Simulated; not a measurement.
TaSe₂

Method: PBE, scalar-relativistic; collinear spin; PAW, 420 eV, Γ-centred 10×10×2 mesh, 0.05 eV Gaussian smearing; PAW files: the program's generated set soft_2.

```
CELL_PARAMETERS angstrom
3.47107 0.00000 0.00000
-1.73554 3.00604 0.00000
0.00000 0.00000 14.25979
ATOMIC_POSITIONS crystal
Ta 0.00000 0.00000 0.25000
Ta 0.00000 0.00000 0.75000
Se 0.33333 0.66667 0.13244
Se 0.66667 0.33333 0.63244
Se 0.33333 0.66667 0.36756
Se 0.66667 0.33333 0.86756
```

The chain of runs began from a cell as deposited in COD, expanded in volume. The relaxation kept the space group but changed the cell's proportions, one axis by 7 % at equal volume, so the results may not describe the measured structure. The database's entry of this formula in the relaxed cell's space group, P6_3/mmc, has axes of 3.430 × 3.430 × 12.710 Å and 21.58 Å³/atom (1965), the relaxed one 3.471 × 3.471 × 14.260 Å and 24.80.

Magnetic state: weakly polarised, site spin moments Ta -0.06 μB.

Cell and atoms are those of this level's equilibrium.

Path: Γ–M–K–Γ–A–L–H–A | L–M | H–K, with Γ = (0.000, 0.000, 0.000), M = (0.500, 0.000, 0.000), K = (0.333, 0.333, 0.000), A = (0.000, 0.000, 0.500), L = (0.500, 0.000, 0.500), H = (0.333, 0.333, 0.500) in reciprocal vectors of the calculation's cell.

Problem. Is it a metal or an insulator, and if it has a gap, where are the band edges on this path?

Solution. A metal: bands cross the Fermi level.

Levels between -6 and 6 eV from the Fermi level at the path's named points:
```tsv
point	spin	below E_F (eV)	above E_F (eV)
Γ	up	-5.62 -5.15 -2.15 -1.92 -1.92 -1.91 -1.91 -0.88 -0.88 -0.87 -0.87 -0.86	0.46 1.08 3.15 3.15 3.20 3.20 3.27 3.27 3.30 3.30 4.05 4.66
Γ	down	-5.66 -5.20 -2.16 -1.96 -1.96 -1.95 -1.95 -0.90 -0.90 -0.89 -0.89 -0.87	0.38 1.00 3.12 3.12 3.18 3.18 3.23 3.23 3.26 3.26 3.98 4.59
M	up	-5.53 -5.50 -4.35 -4.18 -3.58 -3.57 -2.49 -2.46 -1.80 -1.27 -0.97 -0.90 -0.38 -0.23	3.12 3.13 3.44 3.46 3.79 4.32 4.38 4.74 4.83 4.94
M	down	-5.57 -5.54 -4.37 -4.20 -3.61 -3.60 -2.51 -2.48 -1.81 -1.28 -0.98 -0.91 -0.47 -0.32	3.04 3.06 3.35 3.37 3.76 4.29 4.34 4.71 4.80 4.92
K	up	-4.56 -4.54 -4.54 -4.48 -3.75 -3.75 -3.28 -3.28 -2.80 -2.62 -1.73 -1.73	0.71 0.71 2.15 2.16 3.69 3.69 4.09 4.09 5.24 5.24 5.58
K	down	-4.59 -4.55 -4.55 -4.51 -3.78 -3.78 -3.31 -3.31 -2.81 -2.64 -1.74 -1.74	0.62 0.62 2.05 2.06 3.67 3.67 4.03 4.03 5.21 5.21 5.54
A	up	-5.41 -5.41 -1.91 -1.91 -1.91 -1.91 -1.58 -1.58 -0.88 -0.88 -0.88 -0.88	0.87 0.87 3.17 3.17 3.17 3.17 3.29 3.29 3.29 3.29 4.35 4.35
A	down	-5.45 -5.45 -1.96 -1.96 -1.96 -1.96 -1.59 -1.59 -0.90 -0.90 -0.90 -0.90	0.79 0.79 3.15 3.15 3.15 3.15 3.25 3.25 3.25 3.25 4.29 4.29
L	up	-5.52 -5.52 -4.28 -4.28 -3.57 -3.57 -2.48 -2.48 -1.55 -1.55 -0.93 -0.93 -0.29 -0.29	3.12 3.12 3.44 3.44 3.92 3.92 4.84 4.84 4.88 4.88
L	down	-5.55 -5.55 -4.29 -4.29 -3.60 -3.60 -2.50 -2.50 -1.56 -1.56 -0.94 -0.94 -0.38 -0.38	3.05 3.05 3.35 3.35 3.88 3.88 4.82 4.82 4.85 4.85
H	up	-4.54 -4.54 -4.52 -4.52 -3.73 -3.73 -3.30 -3.30 -2.71 -2.71 -1.72 -1.72	0.71 0.71 2.15 2.15 3.58 3.58 4.27 4.27 5.12 5.12
H	down	-4.55 -4.55 -4.55 -4.55 -3.76 -3.76 -3.32 -3.32 -2.72 -2.72 -1.74 -1.74	0.62 0.62 2.05 2.05 3.55 3.55 4.21 4.21 5.09 5.09
```

These numbers lack spin–orbit coupling. The run wasn't fully tested for a lower electronic state. So small a moment in a metal hangs on mesh and smearing, and semilocal functionals can overstate it, so the real crystal may have none. Site moments are of spin, integrated over atomic spheres. The structure is built of weakly bound layers, and this functional has no dispersion term, so their spacing and all that hangs on it (volume, the soft elastic constants, low modes, dielectric constants) are poorly given.

The run behind this (6 atoms in its input, 2 SCF iterations) took 57 s of wall time on 4 threads of Intel Xeon Platinum 8259CL (Skylake/Cascade Lake), with a peak memory of 1.5 GiB. Launch command: `dft run input.yaml --threads 4 --pin off --max-ram 7168MiB --backend cpu --events-out ev --progress --plain --runs-dir out`. The host was shared, and the program was a development build.
